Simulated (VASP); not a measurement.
# LiTaO3 (R3c) in VASP: relaxation of cell and atoms with PBE

Aim: the relaxation of cell and atoms of LiTaO3 with PBE.

All numbers are computed with VASP 6.6.1; they aren't measurements. Logs are shortened: lines on timing, memory, paths and dates and some standing lists are left out, and cuts for length are marked.

## Step 1: The structure

Symmetry: R3c, No. 161, trigonal system. Conventional cell: a = 5.154 Å, b = 5.154 Å, c = 13.783 Å, α = 90.00°, β = 90.00°, γ = 120.00°. Li (site symmetry 3) is surrounded by 6 O at 2.04 to 2.31 Å. Around Ta (site symmetry 3) lie 6 O at 1.91 to 2.07 Å. Around O (site symmetry 1) lie 2 Ta at 1.91 to 2.07 Å and 1 Li at 2.04 Å.

## Step 2: Relaxation of cell and atoms, PBE

Input file INCAR:

```
PREC = Accurate
ENCUT = 600
EDIFF = 1E-7
ISMEAR = 0
SIGMA = 0.02
LREAL = F
LASPH = T
NELM = 100
ALGO = Normal
ISIF = 3
LWAVE = F
LCHARG = F
GGA = PE
IBRION = 2
NSW = 80
EDIFFG = -0.004
```

Input file KPOINTS:

```
Automatic mesh
0
Gamma
  6 6 6
```

Input file POSCAR:

```
LiTaO3
1.0
    2.5770000000      1.4878316400      4.5943333300
   -2.5770000000      1.4878316400      4.5943333300
    0.0000000000     -2.9756632900      4.5943333300
Li Ta O
2 2 6
Direct
    0.2808000000      0.2808000000      0.2808000000
    0.7808000000      0.7808000000      0.7808000000
    0.0009000000      0.0009000000      0.0009000000
    0.5009000000      0.5009000000      0.5009000000
    0.1192700000      0.3637000000      0.7264300000
    0.7264300000      0.1192700000      0.3637000000
    0.3637000000      0.7264300000      0.1192700000
    0.2264300000      0.8637000000      0.6192700000
    0.8637000000      0.6192700000      0.2264300000
    0.6192700000      0.2264300000      0.8637000000
```

Potentials or basis: VASP PAW PBE potentials, release 64 (Li_sv, Ta_pv, O).

Command:

```
> cat potpaw_PBE.64/Li_sv/POTCAR potpaw_PBE.64/Ta_pv/POTCAR potpaw_PBE.64/O/POTCAR > POTCAR
> mpirun -np 1 vasp_std > vasp.out
```

OUTCAR:

```text
PREC = Accurate
   ENCUT = 600
   EDIFF = 1E-7
   ISMEAR = 0
   LREAL = F
   LASPH = T
   NELM = 100
   ISIF = 3
   GGA = PE
   IBRION = 2
   NSW = 80
   EDIFFG = -0.004

 ion  position               nearest neighbor table
   1  0.281  0.281  0.281-   8 2.04   9 2.04  10 2.04   4 3.03   3 3.07   3 3.07   3 3.07
   2  0.781  0.781  0.781-   7 2.04   5 2.04   6 2.04   3 3.03   4 3.07   4 3.07   4 3.07
   3  0.001  0.001  0.001-   5 1.91   7 1.91   6 1.91   9 2.07  10 2.07   8 2.07   2 3.03   1 3.07
                             1 3.07   1 3.07
   4  0.501  0.501  0.501-   9 1.91   8 1.91  10 1.91   5 2.07   6 2.07   7 2.07   1 3.03   2 3.07
                             2 3.07   2 3.07
   5  0.119  0.364  0.726-   3 1.91   2 2.04   4 2.07
   6  0.726  0.119  0.364-   3 1.91   2 2.04   4 2.07
   7  0.364  0.726  0.119-   3 1.91   2 2.04   4 2.07
   8  0.226  0.864  0.619-   4 1.91   1 2.04   3 2.07
   9  0.864  0.619  0.226-   4 1.91   1 2.04   3 2.07
  10  0.619  0.226  0.864-   4 1.91   1 2.04   3 2.07

  LATTYP: Found a trigonal (rhomboedric) cell.
 ALAT       =     5.4737985655
 COS(alpha) =     0.5567168640

  Lattice vectors:

 A1 = (   2.5770000000,   1.4878316400,   4.5943333300)
 A2 = (  -2.5770000000,   1.4878316400,   4.5943333300)
 A3 = (   0.0000000000,  -2.9756632900,   4.5943333300)

Analysis of symmetry for initial positions (statically):
=====================================================================
 Subroutine PRICEL returns:
 Original cell was already a primitive cell.

 Routine SETGRP: Setting up the symmetry group for a
 trigonal (rhombohedral) supercell.

 Subroutine GETGRP returns: Found  6 space group operations
 (whereof  3 operations were pure point group operations)
 out of a pool of 12 trial point group operations.

The static configuration has the point symmetry C_3 .
 The point group associated with its full space group is C_3v.

Analysis of symmetry for dynamics (positions and initial velocities):
=====================================================================
 Subroutine PRICEL returns:
 Original cell was already a primitive cell.

 Routine SETGRP: Setting up the symmetry group for a
 trigonal (rhombohedral) supercell.

 Subroutine GETGRP returns: Found  6 space group operations
 (whereof  3 operations were pure point group operations)
 out of a pool of 12 trial point group operations.

The dynamic configuration has the point symmetry C_3 .
 The point group associated with its full space group is C_3v.

 Subroutine INISYM returns: Found  6 space group operations
 (whereof  3 operations are pure point group operations),
 and found     1 'primitive' translations

----------------------------------------------------------------------------------------

                                     Primitive cell

  volume of cell :     105.6920

  direct lattice vectors                    reciprocal lattice vectors
     2.577000000  1.487831640  4.594333330     0.194024059  0.112019843  0.072553145
    -2.577000000  1.487831640  4.594333330    -0.194024059  0.112019843  0.072553145
     0.000000000 -2.975663290  4.594333330     0.000000000 -0.224039685  0.072553145

  length of vectors
     5.473798566  5.473798566  5.473798568     0.235494670  0.235494670  0.235494670

  position of ions in fractional coordinates (direct lattice)
     0.280800000  0.280800000  0.280800000
     0.780800000  0.780800000  0.780800000
     0.000900000  0.000900000  0.000900000
     0.500900000  0.500900000  0.500900000
     0.119270000  0.363700000  0.726430000
     0.726430000  0.119270000  0.363700000
     0.363700000  0.726430000  0.119270000
     0.226430000  0.863700000  0.619270000
     0.863700000  0.619270000  0.226430000
     0.619270000  0.226430000  0.863700000

  ion indices of the primitive-cell ions
   primitive index   ion index
                 1           1
                 2           2
                 3           3
                 4           4
                 5           5
                 6           6
[... 21 lines left out ...]
     0.039249112  0.039249112  0.039249112

  Shift w.r.t. Gamma in fractional coordinates (k-lattice)
     0.000000000  0.000000000  0.000000000

 Subroutine IBZKPT returns following result:
 ===========================================

 Found     32 irreducible k-points:

 Following reciprocal coordinates:
            Coordinates               Weight
  0.000000  0.000000  0.000000      1.000000
  0.166667 -0.000000  0.000000      6.000000
  0.333333  0.000000  0.000000      6.000000
  0.500000  0.000000  0.000000      3.000000
  0.166667  0.166667  0.000000      6.000000
  0.333333  0.166667  0.000000     12.000000
[... 16 lines left out ...]
  0.500000  0.500000  0.166667      6.000000
 -0.333333  0.500000  0.166667     12.000000
 [... further k-points ...]
   k-points           NKPTS =     32   k-points in BZ     NKDIM =     32   number of bands    NBANDS=     38
   number of dos      NEDOS =    301   number of ions     NIONS =     10
   total plane-waves  NPLWV = 110592
   dimension x,y,z NGX =    48 NGY =   48 NGZ =   48
   dimension x,y,z NGXF=    96 NGYF=   96 NGZF=   96
   ions per type =               2   2   6
   NGX,Y,Z   is equivalent  to a cutoff of  14.58, 14.58, 14.58 a.u.
   NGXF,Y,Z  is equivalent  to a cutoff of  29.16, 29.16, 29.16 a.u.
 SYSTEM =  unknown system
   PREC   = accura    normal or accurate (medium, high low for compatibility)
   ISTART =      0    job   : 0-new  1-cont  2-samecut
   ICHARG =      2    charge: 1-file 2-atom 10-const
   ISPIN  =      1    spin polarized calculation?
   LNONCOLLINEAR =      F non collinear calculations
   LSORBIT =      F    spin-orbit coupling
   LASPH  =      T    aspherical Exc in radial PAW
   ENCUT  =  600.0 eV  44.10 Ry    6.64 a.u.  10.93 10.93 10.93*2*pi/ulx,y,z
   NELM   =    100;   NELMIN=  2; NELMDL= -5     # of ELM steps
   EDIFF  = 0.1E-06   stopping-criterion for ELM
   LREAL  =      F    real-space projection
   EDIFFG = -.4E-02   stopping-criterion for IOM
   NSW    =     80    number of steps for IOM
   IBRION =      2    ionic relax: 0-MD 1-quasi-New 2-CG
   NFREE  =      1    steps in history (QN), initial steepest desc. (CG)
   ISIF   =      3    stress and relaxation
   ISYM   =      2    0-nonsym 1-usesym 2-fastsym
   POTIM  = 0.5000    time-step for ionic-motion
   TEBEG  =    0.0;   TEEND  =   0.0 temperature during run
   PSTRESS=    0.0 pullay stress
   NELECT =      64.0000    total number of electrons
   NUPDOWN=      -1.0000    fix difference up-down
   EMIN   =  10.00;   EMAX   =-10.00  energy-range for DOS
   EFERMI =   0.00;   METHOD = LEGACY
   ISMEAR =     0;   SIGMA  =   0.02  broadening in eV -4-tet -1-fermi 0-gaus
   EFERMI_NEDOS =   21; number of points for ismear=-14 and -15
   IALGO  =     38    algorithm
   IMIX   =      4    mixing-type and parameters
     AMIX     =   0.40;   BMIX     =  1.00
     AMIX_MAG =   1.60;   BMIX_MAG =  1.00
  volume/ion in A,a.u.               =      10.57        71.32
  Fermi-wavevector in a.u.,A,eV,Ry     =   1.385014  2.617297 26.099564  1.918264
  Thomas-Fermi vector in A             =   2.509464
   LORBIT       =      0    0 simple, 1 ext, 2 COOP (PROOUT), +10 PAW based schemes
   GGA     = PE    functional components
   LHFCALC =     F    Hartree Fock is set to
   AEXX    =    0.0000 exact exchange contribution
   IVDW    =     0    specifies the selected vdW correction
   LEPSILON=     F    determine dielectric tensor
   LRPA    =     F    only Hartree local field effects (RPA)
 conjugate gradient relaxation of ions
 non-spin polarized calculation
 Gauss-broadening in eV      SIGMA  =   0.02
  energy-cutoff  :      600.00
  volume of cell :      105.69
 maximum number of plane-waves:      3549
 NGX is ok and might be reduce to    48
   NGX = 21   NGY = 21   NGZ = 21

--------------------------------------- Ionic step        1  -------------------------------------------

 number of electron      64.0000002 magnetization

 Free energy of the ion-electron system (eV)
  ---------------------------------------------------
  ext. energy  EPLUGINS =         0.00000000
  ---------------------------------------------------
  free energy    TOTEN  =       -84.34505286 eV

  energy without entropy =      -84.34505286  energy(sigma->0) =      -84.34505286

------------------------ aborting loop because EDIFF is reached ----------------------------------------

  FORCE on cell =-STRESS in cart. coord.  units (eV):
  Direction    XX          YY          ZZ          XY          YZ          ZX
  --------------------------------------------------------------------------------------
  -------------------------------------------------------------------------------------
  Total        3.7853616      3.7853616      3.6898702     -0.0000000     -0.0000000      0.0000000
  in kB       57.3820406     57.3820406     55.9344941     -0.0000000     -0.0000000      0.0000000
  external PRESSURE =      56.8995251 kB  Pullay stress =       0.0000000 kB
[... 113 lines left out ...]
  FREE ENERGIE OF THE ION-ELECTRON SYSTEM (eV)
  ---------------------------------------------------
  free  energy   TOTEN  =       -84.3906516300 eV

  energy  without entropy=      -84.3906516300  energy(sigma->0) =      -84.39065163

[... ionic steps 4 to 17 ...]

--------------------------------------- Ionic step       18  -------------------------------------------

 number of electron      63.9999999 magnetization

------------------------ aborting loop because EDIFF is reached ----------------------------------------
[... 83 lines left out ...]
--------------------------------------- Ionic step       20  -------------------------------------------

 number of electron      63.9999999 magnetization

 Free energy of the ion-electron system (eV)
  ---------------------------------------------------
  ext. energy  EPLUGINS =         0.00000000
  ---------------------------------------------------
  free energy    TOTEN  =       -84.39368205 eV

  energy without entropy =      -84.39368205  energy(sigma->0) =      -84.39368205

 E-fermi :   1.7567     XC(G=0): -10.7413

 val. band max:        1.5963331732   @ k =   0.1667   0.1667   0.1667
 cond. band min:       5.3123788381   @ k =   0.0000   0.0000   0.0000
 fundamental gap:      3.7160456649
 Fermi energy:         1.7566657015

 k-point     1 :       0.0000    0.0000    0.0000
  band No.  band energies     occupation
      1     -41.1378      2.00000
      2     -41.1354      2.00000
      3     -32.1706      2.00000
      4     -32.1706      2.00000
      5     -32.1425      2.00000
      6     -32.0689      2.00000
[... 973 lines left out ...]
     37       7.3430      0.00000
     38       7.5897      0.00000

 [... further k-points ...]

------------------------ aborting loop because EDIFF is reached ----------------------------------------

  FORCE on cell =-STRESS in cart. coord.  units (eV):
  Direction    XX          YY          ZZ          XY          YZ          ZX
  --------------------------------------------------------------------------------------
  -------------------------------------------------------------------------------------
  Total        0.0011029      0.0011029      0.0035565      0.0000000     -0.0000000      0.0000000
  in kB        0.0163216      0.0163216      0.0526326      0.0000000     -0.0000000      0.0000000
  external PRESSURE =       0.0284253 kB  Pullay stress =       0.0000000 kB
[... 25 lines left out ...]
  FREE ENERGIE OF THE ION-ELECTRON SYSTEM (eV)
  ---------------------------------------------------
  free  energy   TOTEN  =       -84.3936820504 eV

  energy  without entropy=      -84.3936820504  energy(sigma->0) =      -84.39368205

 reached required accuracy - stopping structural energy minimisation
```

Wall time 30 min (1 thread of Intel Xeon 6975P-C (Granite Rapids), shared host); peak memory 0.43 GiB.

Results:

* Free energy: -84.3937 eV
* Relaxed volume: 10.83 Å³/atom
* Relaxed cell: a = 5.524 Å, b = 5.524 Å, c = 5.524 Å, α = 56.05°, β = 56.05°, γ = 56.05°
* Space group after relaxing (to 0.05 Å): R3c (No. 161)
* Energy gained by relaxing: 4.9 meV/atom
* Ionic steps: 20
* Pressure after relaxing: 0.0 GPa
* Largest force after relaxing: 0.003 eV/Å
* Band gap on the k mesh: 3.72 eV, indirect (least direct gap 3.73 eV)

Forces on the atoms (eV/Å):
```
Li   0.000  0.000  0.001
Li   0.000  0.000  0.001
Ta   0.000  0.000 -0.001
Ta   0.000  0.000 -0.001
O   -0.003 -0.001  0.000
O    0.002 -0.002  0.000
O    0.001  0.003  0.000
O   -0.001  0.003  0.000
O    0.003 -0.001  0.000
O   -0.002 -0.002  0.000
```

Step by step:
```tsv
step	energy change (eV)	largest force (eV/Å)	pressure (GPa)	volume (Å³)
1	0.0000	0.2865	5.69	105.69
2	0.0536	0.5194	-7.33	111.54
3	-0.0456	0.0905	0.06	107.99
4	-0.0456	0.0855	0.16	107.94
5	-0.0474	0.0399	0.07	108.11
6	-0.0479	0.0487	0.00	108.24
7	-0.0482	0.0227	-0.08	108.26
8	-0.0483	0.0183	-0.15	108.29
9	-0.0483	0.0148	0.24	108.12
10	-0.0483	0.0156	0.05	108.20
11	-0.0484	0.0131	0.04	108.21
12	-0.0485	0.0085	0.02	108.24
13	-0.0485	0.0155	-0.02	108.29
14	-0.0485	0.0107	0.00	108.26
15	-0.0486	0.0051	-0.04	108.28
16	-0.0486	0.0064	-0.09	108.30
17	-0.0486	0.0071	0.07	108.24
18	-0.0486	0.0047	0.01	108.26
19	-0.0486	0.0047	0.01	108.26
20	-0.0486	0.0035	0.00	108.26
```

Final structure:
```
Li Ta O
1.0
     2.59527    1.49838    4.64009
    -2.59527    1.49838    4.64009
     0.00000   -2.99676    4.64009
Li Ta O
2 2 6
Cartesian
  0.0000 0.0000 3.9283
  0.0000 0.0000 10.8884
  0.0000 0.0000 13.9197
  0.0000 0.0000 6.9595
  -0.6360 -1.4558 5.6096
  1.5787 0.1771 5.6096
  -0.9428 1.2787 5.6096
  -1.6525 -0.2197 7.9297
  0.6360 1.5410 7.9297
  1.0165 -1.3213 7.9297
```

Caveat: the cutoff is under 1.25 times the usual one of these potentials, so pressure, stress and relaxed cells hold a basis-set (Pulay) error; spin-orbit coupling is left out, which moves the levels of the heavy elements. A k mesh can miss the band edges.
